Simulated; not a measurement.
Run, ScCuO₂

The input, for the program (plane waves, PAW):

```yaml
crystal:
  lattice:
    - [3.19878088, 0.0, 0.0]
    - [-1.59939044, 2.77022633, 0.0]
    - [0.0, 0.0, 11.33272148]
  atoms:
    - { symbol: Cu, position: [0.3333, 0.6667, 0.25] }
    - { symbol: Cu, position: [0.6666, 0.3333, 0.75] }
    - { symbol: Sc, position: [0.0, 0.0, 0.0] }
    - { symbol: Sc, position: [0.0, 0.0, 0.5] }
    - { symbol: O, position: [0.3333, 0.6667, 0.08955] }
    - { symbol: O, position: [0.6666, 0.3333, 0.58955] }
    - { symbol: O, position: [0.3333, 0.6667, 0.41045] }
    - { symbol: O, position: [0.6667, 0.3334, 0.91045] }
  symmetry: { tolerance: 0.0003 }
kpoints:
  mp_grid: { grid: [9, 9, 3], shift: [0, 0, 0] }
  band_path:
    path:
      - [0.0, 0.0, 0.0]
      - [0.49999994, 7.0e-08, 0.0]
      - [0.3333333, 0.33333345, 0.0]
      - [0.0, 0.0, 0.0]
      - [0.0, 0.0, 0.5]
      - [0.49999994, 7.0e-08, 0.5]
      - [0.3333333, 0.33333345, 0.5]
      - [0.0, 0.0, 0.5]
      - [0.49999994, 7.0e-08, 0.5]
      - [0.49999994, 7.0e-08, 0.0]
      - [0.3333333, 0.33333345, 0.5]
    npoints: 6
magnetization:
  spin_polarized: false
scf:
  occupations: { method: fermi_dirac, width: 0.0948 }
  lower_state_search: "off"
  max_iter: 200
hamiltonian:
  pseudopotentials: { kind: paw }
  xc: pbe
  hubbard:
    projectors: all-electron-ortho-atomic
    sites: [{ species: Cu, l: d, u_eff: 2.86 }]
basis:
  ecutwfc: 420
  fft_grid_basis: typed
output:
  forces: true
  stress: true
  eigenvalues: true
  bader: true
  populations: true
  elf: true
  write_potential: true
  volumetric_format: npy
  dos:
    e_range: [-12, 8]
    de: 0.05
    projected: { site_lists: { Cu: [Cu], O: [O], Sc: [Sc] } }
checkpoint:
  read: saved_state
```

The saved state is an earlier solution for the same cell, perhaps on another mesh. 

Excerpt of what it printed:

```
Warning: the atoms were moved onto the symmetric positions of the space group found under crystal.symmetry.tolerance 3.0e-4 (fractional; no operation is sought that the atoms, as they stand in a round, miss by more than twice it, and no atom is moved by as much as it), and the run uses the moved positions.
Cu: projections on atomic orbitals take those of the free atom [Ne] 3s2 3p6 3d10 4s1, of charge +0.00 (hamiltonian.pseudopotentials.projection_atoms); the dataset's partial waves leave at most 2.0e-6 of an orbital's norm unspanned inside its sphere
Sc: projections on atomic orbitals take those of the free atom [Ne] 3s2 3p6 3d1 4s2, of charge +0.00 (hamiltonian.pseudopotentials.projection_atoms); the dataset's partial waves leave at most 3.7e-7 of an orbital's norm unspanned inside its sphere
O: projections on atomic orbitals take those of the free atom [He] 2s2 2p4, of charge +0.00 (hamiltonian.pseudopotentials.projection_atoms); the dataset's partial waves leave at most 1.9e-8 of an orbital's norm unspanned inside its sphere
Pseudopotentials: kind: paw
Pseudopotential: Cu, paw, valence charge 19, recommended cutoff 420 eV (normal), Cu.paw
Pseudopotential: Sc, paw, valence charge 11, recommended cutoff 420 eV (normal), Sc.paw
Pseudopotential: O, paw, valence charge 6, recommended cutoff 420 eV (normal), O.paw
Functional definition: PBE
  exchange = pbe_x(kappa = kappa, mu = beta*pi^2/3)
  correlation = pbe_c(beta = beta)
Crystal: 8 atoms, lattice volume = 100.423 Å³
Basis set: ecut = 420 eV, 1981 PW (Γ), exchange–correlation on 48×48×160 points (8 copies of the dense FFT grid, shifted against one another)
Bands: 51, of which v1, the nominal top of the filled ones, is band 42 counted from 1 (41 counted from 0)
Symmetry: 24 space group operations
Space group: P63/mmc (ITA 194), of the structure as read, at distance tolerance 1.4e-3 Å
k-points: 24 of 243
Initial density: read from a saved state, or passed on in memory by an earlier SCF of this step, an earlier step, the calling program or the single point that the run made first
Functional: x = pbe(κ = 0.804, μ = 0.2195), c = pbe(β = 0.0667)
SCF iter   1: F=—  Δρ=7.47e-3  dr2=4.06e-3
SCF iter   2: F=—  Δρ=4.15e-3  dr2=1.61e-3
SCF iter   3: F=—  Δρ=2.07e-3  dr2=9.26e-4
SCF iter   4: F=—  Δρ=1.45e-4  dr2=1.35e-5
SCF iter   5: F=—  Δρ=5.09e-5  dr2=2.88e-6
SCF iter   6: F=—  Δρ=2.08e-5  dr2=6.82e-7
SCF iter   7: F=-19799.8954 eV  Δρ=6.10e-6  dr2=2.88e-8
Free energy (F): -19799.8954 eV
Harris-Foulkes:  -19799.8954 eV  (|F-HF|=2.05e-8)
Internal energy: -19799.8954 eV  (E = F + TS)
E sigma→0 (E₀):  -19799.8954 eV
Entropy (-TS):    0.0000 eV (-0.000 meV/atom)
Fermi energy:    10.7093 eV
--- Per-component energies (eV) ---
  E_band       = -1255.0925
  E_kinetic    = 1832.4381
  E_local      = -13147.0358  (includes V_loc(G=0)·N_el)
  E_nonlocal   = 1144.9603
  E_hartree    = 5553.0359
  E_xc         = -684.9156
  E_vxc        = -868.6556  (∫ρ·V_xc dr)
  E_hubbard    = 0.7571  (on-site DFT+U / exact-exchange correction)
  E_vhub       = -26.2276  (the Hubbard potential's part of the band-sum identity)
  E_paw        = -5879.0958  (= ΣΔE_a)
  E_vpaw       = -1296.6668  (= ΣTr[D̂ρ^β])
  E_aug_tail   = 0.0105  (compensation charges beyond the density's cutoff)
  E_ewald      = -8620.0503
  E_smearing   =  0.0000  (= −TS)
--- Forces (eV/Å), atoms counted from 1 ---
  atom   1  Cu     0.0000     0.0000     0.0000
  atom   2  Cu     0.0000     0.0000     0.0000
  atom   3  Sc     0.0000     0.0000     0.0000
  atom   4  Sc     0.0000     0.0000     0.0000
  atom   5  O      0.0000     0.0000    -0.2645
  atom   6  O      0.0000     0.0000    -0.2645
  atom   7  O      0.0000     0.0000     0.2645
  atom   8  O      0.0000     0.0000     0.2645
--- Stress (GPa, compression-positive) ---
        4.6737       0.0000       0.0000
        0.0000       4.6737       0.0000
        0.0000       0.0000       8.9654
  P = ⅓ Tr σ = 6.1042 GPa (61.042 kbar)
--- Löwdin populations: 8 sites ---
  site symbol       q [e]
     0     Cu     18.4190
     1     Cu     18.4190
     2     Sc      9.8678
     3     Sc      9.8678
     4      O      6.7910
     5      O      6.7910
     6      O      6.7910
     7      O      6.7910
  spilling = 0.0031 (of n_electrons = 84.0000)
--- Bader charges: 8 sites ---
  site symbol  charge [e]  shift [e]
     0     Cu      0.5367     0.0058
     1     Cu      0.5367     0.0058
     2     Sc      2.0256     0.0009
     3     Sc      2.0256     0.0009
     4      O     -1.2812     0.0034
     5      O     -1.2812     0.0034
     6      O     -1.2812     0.0034
     7      O     -1.2812     0.0034
```

Total energies depend on the potentials used, so only differences within one code and one set of settings carry meaning.

Origin: a database entry at a rescaled volume.

Time and hardware: the run behind this (8 atoms in its input) took 73 s of wall time on one thread (processor not recorded). The program was a development build.
